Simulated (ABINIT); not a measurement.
**Ga in ABINIT: the effect of target pressure**

Crystal: Ga.

```
CELL_PARAMETERS angstrom
2.77842 0.00000 0.00000
0.00000 3.28161 0.00000
-1.34343 0.00000 3.99027
ATOMIC_POSITIONS crystal
Ga 0.13460 0.75000 0.77017
Ga 0.86540 0.25000 0.22983
```

This isn't the form of Ga at room conditions, which is orthorhombic.

Alike in all runs:

```yaml
Program: ABINIT 10.8.3 (patched build)
Task: relaxation of cell and atoms
Functional: PBEsol
Potentials_or_basis: JTH PAW PBE v2.0
Cutoff: 463 eV
k_mesh: 8 × 6 × 6
Occupations: fermi-dirac, width 0.05 eV
Spin: no spin polarisation
```

Each run relaxes the cell or the atoms first.

One run gave: relaxed volume 15.98 Å³/atom. Which target pressure did it use?
A. 0 GPa
B. 20 GPa
C. 10 GPa

C.

```tsv
target pressure	relaxed volume (Å³/atom)
0 GPa	17.97
10 GPa	15.98
20 GPa	14.77
```

Caveats: the PAW data sets were made with another functional, which shifts forces and pressure a little; the volume moved by over 15 % (some runs).

Time and hardware: 3 timed runs behind this (PBEsol cell relaxation; inputs of 2 atoms) needed 12 to 14 min of wall time each, on one thread of AMD EPYC 7R43 (Zen 3). Launch command: `abinit run.abi > log 2>&1`. The hosts were shared, so the times are rough.
